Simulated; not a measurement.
## Strain response of TiH2

Level of theory: DFT PBEsol, scalar-relativistic, plane waves, PAW. Run with 420 eV cutoff, 12×12×8 k-mesh, Gaussian smearing of 0.10 eV, no spin polarisation.

The relaxed crystal:

```
CELL_PARAMETERS angstrom
3.17622 0.00000 0.00000
0.00000 3.17622 0.00000
0.00000 0.00000 4.13952
ATOMIC_POSITIONS crystal
Ti 0.00000 0.00000 0.00000
Ti 0.50000 0.50000 0.50000
H 0.50000 0.00000 0.25000
H 0.00000 0.50000 0.25000
H 0.00000 0.50000 0.75000
H 0.50000 0.00000 0.75000
```

Deformation: c alone is stretched, the rest of the cell is held and the atoms relax, all within the symmetry that the strain leaves. Energies are extrapolated to zero smearing. On this cell's mesh the reference holds a stress of up to 0.17 GPa.

```tsv
strain (%)	ΔE (meV/atom)	a (Å)	b (Å)	c (Å)
-4.5	7.4	3.176	3.176	3.953
-3.0	2.9	3.176	3.176	4.015
-1.5	0.6	3.176	3.176	4.077
+0.0	0.0	3.176	3.176	4.140
+1.5	1.0	3.176	3.176	4.202
+3.0	3.4	3.176	3.176	4.264
+4.5	7.2	3.176	3.176	4.326
```

What stiffness (1/V) d²E/dε² at zero strain does a cubic fit over all points give?

A cubic fit gives (1/V) d²E/dε² = 167 GPa at zero strain (the elastic constant along c at held a and b).

Time and hardware: 7 of the runs behind this (PBEsol single point; inputs of 6 atoms) took 4.3 to 4.6 s of wall time each (median 4.4 s), on one thread (processor not recorded). The program was a development build.
